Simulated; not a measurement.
## One structure, 3 elements: LiBr, KBr, CsBr

Plane-wave DFT with scalar-relativistic PAW potentials, cutoff 500 eV, Γ-centred meshes chosen by cell and gap, Gaussian smearing with energies taken to zero width. Every cell was relaxed (cell and atoms) in a run of its own, within the symmetry of its start. Functional: r2SCAN.

All members share space group Fm-3m and the same sites; only the element on one set of sites changes (Li, K, Cs). Members needn't be the stable form of their composition. Energies over the elements, where given, are against the elements' standard states in the same functional (H₂, N₂, O₂ and halogens uncorrected, Hg as a solid). The first member:

Space group Fm-3m (No. 225). a = 5.480 Å, b = 5.480 Å, c = 5.480 Å, α = 90.00°, β = 90.00°, γ = 90.00°
```csv
atom,site,symmetry,x,y,z
Li,4a,m-3m,0.0000,0.0000,0.0000
Br,4b,m-3m,0.5000,0.0000,0.0000
```

```tsv
compound	V (Å³/atom)	a (Å)	gap on mesh (eV)	energy over elements (eV/atom)
LiBr	20.57	5.480	5.88	-1.736
CsBr	48.94	7.315	4.91	-2.021
```

Predict the member with K.

V (Å³/atom) 36.08, a (Å) 6.609, gap on mesh (eV) 5.07, energy over elements (eV/atom) -1.988. Interpolating linearly in period between Li and Cs would give 34.75 Å³/atom (3.7 % too small) and a gap of 5.39 eV, with -1.878 eV/atom over the elements. Over the whole series the volume grows at each step down the group; the gap narrows; binding against the elements strengthens.

Spin-orbit coupling is left out, which matters for the bands of heavy elements.

Timing: 7 timed runs behind this took 2.7 to 19 s of wall time each (median 7.5 s), on 1 to 8 threads of AMD EPYC 9R14 (Zen 4) or Intel Xeon at 2.7 GHz (where recorded). Some hosts were shared, and the program was a development build.
